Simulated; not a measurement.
## How fast does Hg move in Zn?

Theory: DFT PBE, scalar-relativistic, plane waves, PAW. Run with 420 eV cutoff, 4×4×4 k-mesh, shifted by half a step, Gaussian smearing of 0.10 eV, no spin polarisation.

Host crystal, relaxed:

```xyz
2
Lattice="2.6323 0.0000 0.0000 -1.3162 2.2796 0.0000 0.0000 0.0000 5.1119" Properties=species:S:1:pos:R:3 pbc="T T T"
Zn    0.0000    1.5198    1.2780
Zn    1.3162    0.7599    3.8339
```

In a supercell of 18 host sites, Hg trades places with a neighbouring Zn vacancy, moving 2.29 Å. Climbing-image nudged elastic band at fixed cell; the order of the saddle wasn't checked, and the small cell leaves errors of about a tenth of an eV.

Spin-orbit coupling is left out, which matters for the bands and energies of heavy elements.

```
image path (Å) E − E(0) (eV)
    0      0.00          0.000
    1      0.64          0.036
    2      1.27          0.119
    3      1.91          0.174
    4      2.54          0.119
    5      3.18          0.036
    6      3.81          0.000
```

What are the barriers forward and back, and what attempt frequency does the shape suggest?

Forward 0.17 eV, back 0.17 eV, the ends being level. For a sinusoidal profile E_b sin²(πx/l), with the Hg atom alone moving, ν = (1/l)√(E_b/2m) = 8.9×10¹¹ s⁻¹, far from the customary 10¹³ s⁻¹; a true prefactor needs the vibrations at the minimum and at the saddle.

With ν = 10¹³ s⁻¹, how often does the exchange happen at 300, 600 and 1000 K once atom and vacancy are neighbours, taking the host as solid throughout? Does that give the diffusivity?

k = ν exp(−E_b/k_BT):
```json
{"T (K)": "300", "k (1/s)": "1.2×10¹⁰", "wait (s)": "8.3×10⁻¹¹"}
{"T (K)": "600", "k (1/s)": "3.5×10¹¹", "wait (s)": "2.9×10⁻¹²"}
{"T (K)": "1000", "k (1/s)": "1.3×10¹²", "wait (s)": "7.5×10⁻¹³"}
```

No. The atom can jump only when a vacancy is beside it, so where vacancies are thermal the activation energy of diffusion adds the vacancy's formation energy less any binding to Hg; where doping, quenching or off-stoichiometry fixes their number, it doesn't. And repeated exchanges only swap the two back and forth: Hg gets on when the vacancy moves round it by other jumps, which the correlation factor counts. An error of 0.1 eV in the barrier changes k by a factor of 48 at 300 K and 3.2 at 1000 K.

Cost: 1 run of about 74 core-minutes, on Intel Xeon 6975P-C (Granite Rapids) (shared hosts).